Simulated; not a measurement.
YbAg: levels with and without spin–orbit coupling

```yaml
crystal:
  lattice:
    - [3.67870, 0.00000, 0.00000]
    - [0.00000, 3.67870, 0.00000]
    - [0.00000, 0.00000, 3.67870]
  atoms:
    - { symbol: Yb, position: [0.50000, 0.50000, 0.50000] }
    - { symbol: Ag, position: [0.00000, 0.00000, 0.00000] }
```

Atoms are numbered in the order listed.

The conventional cell has a = 3.679 Å, b = 3.679 Å, c = 3.679 Å, α = 90.00°, β = 90.00°, γ = 90.00°. Yb (atom 1) has 8 Ag at 3.19 Å as nearest neighbours. Ag (atom 2) is surrounded by 8 Yb at 3.19 Å.

The cell is COD entry 2310067, as deposited and not checked against the literature; nothing was relaxed.

Where the f shell is localised, expect the real compound to differ from this run without U.

All numbers are computed: DFT, PBE, all-electron LAPW, scalar-relativistic; DFT, PBE, all-electron LAPW, Dirac equation with spin-orbit coupling.

Numerical set-up: a Γ-centred 11×11×11 k mesh, Fermi–Dirac smearing of 0.05 eV, basis error target 0.5 meV/atom, no spin polarisation.

Levels between -6 and 3 eV, each run counted from its own valence-band top where it has a gap, else its Fermi level. Scalar levels are listed once for both spins; with the coupling every spinor state is counted. Levels near the edges of the range can cross them.

At Γ (0.000, 0.000, 0.000) the scalar-relativistic levels are -5.15 (×2), -4.48 (×3), -0.33 (×6), -0.29, 1.82 (×2). What are they with spin–orbit coupling?

-5.26 (×4), -4.51 (×4), -4.27 (×2), -1.56 (×4), -1.55 (×2), -0.23 (×2), -0.23 (×4), -0.21 (×2), 1.70 (×4).

At M (0.500, 0.500, 0.000) the scalar-relativistic levels are -5.28, -5.02, -4.75 (×2), -4.12, -1.73, -0.42 (×2), -0.34 (×3), -0.27, -0.26, 0.68 (×2), 1.59. What are they with spin–orbit coupling?

-5.37 (×2), -5.20 (×2), -4.71 (×2), -4.66 (×2), -4.07 (×2), -1.77 (×2), -1.57 (×4), -1.55 (×2), -0.30 (×2), -0.29 (×2), -0.21 (×2), -0.20 (×2), 0.46 (×2), 0.74 (×2), 1.49 (×2).

At X (0.000, 0.500, 0.000) the scalar-relativistic levels are -4.96, -4.79, -4.62 (×2), -4.43, -2.96, -2.33, -0.33, -0.32, -0.30 (×2), -0.27, -0.26 (×2), 1.62, 2.86 (×2). What are they with spin–orbit coupling?

-5.11 (×2), -5.00 (×2), -4.58 (×2), -4.51 (×2), -4.31 (×2), -3.03 (×2), -2.36 (×2), -1.52 (×6), -0.21 (×2), -0.20 (×2), -0.18 (×2), -0.17 (×2), 1.48 (×2), 2.64 (×2), 2.83 (×2).

Time and hardware: of two timed runs behind this (inputs of 2 atoms), the shorter needed 40 s of wall time and the longer 5.7 min, on one thread (processor not recorded). The program was a development build.
